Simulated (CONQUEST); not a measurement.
# ZnSe (Stilleite): equation of state with PBE

Crystal: ZnSe (Stilleite).

```
Se Zn
1.0
     4.00760    0.00000    0.00000
     0.00000    4.00760    0.00000
     0.00000    0.00000    5.66760
Se Zn
2 2
Cartesian
  0.0000 2.0038 1.4169
  2.0038 0.0000 4.2507
  0.0000 0.0000 0.0000
  2.0038 2.0038 2.8338
```

```
Program             : CONQUEST 1.3
Task                : equation of state
Functional          : PBE
Potentials or basis : PseudoDojo NC PBE, DZ, grid of 40 × 40 × 60 points
k mesh              : 7 × 7 × 5
Occupations         : fermi-dirac, width 0.05 eV
Spin                : no spin polarisation
```

```json
{"Equilibrium volume": "25.33 Å³/atom (rough: see the caveat)", "Bulk modulus": "45 GPa (rough)"}
```

Energy against volume, from the lowest point:
```tsv
volume (Å³/atom)	energy (meV/atom)
21.391	110.00
21.846	80.10
22.301	56.09
22.757	36.24
23.212	20.39
23.667	8.38
24.122	0.00
```

All runs of the series together: 3.3 min on 1 thread of Intel(R) Xeon(R) Platinum 8488C (Sapphire Rapids), with other jobs on the host.

Caveat: the minimum lies near or beyond the end of the volumes run; the atomic basis is small; the basis of atomic orbitals isn't converged, which shifts pressures, moduli and gaps.
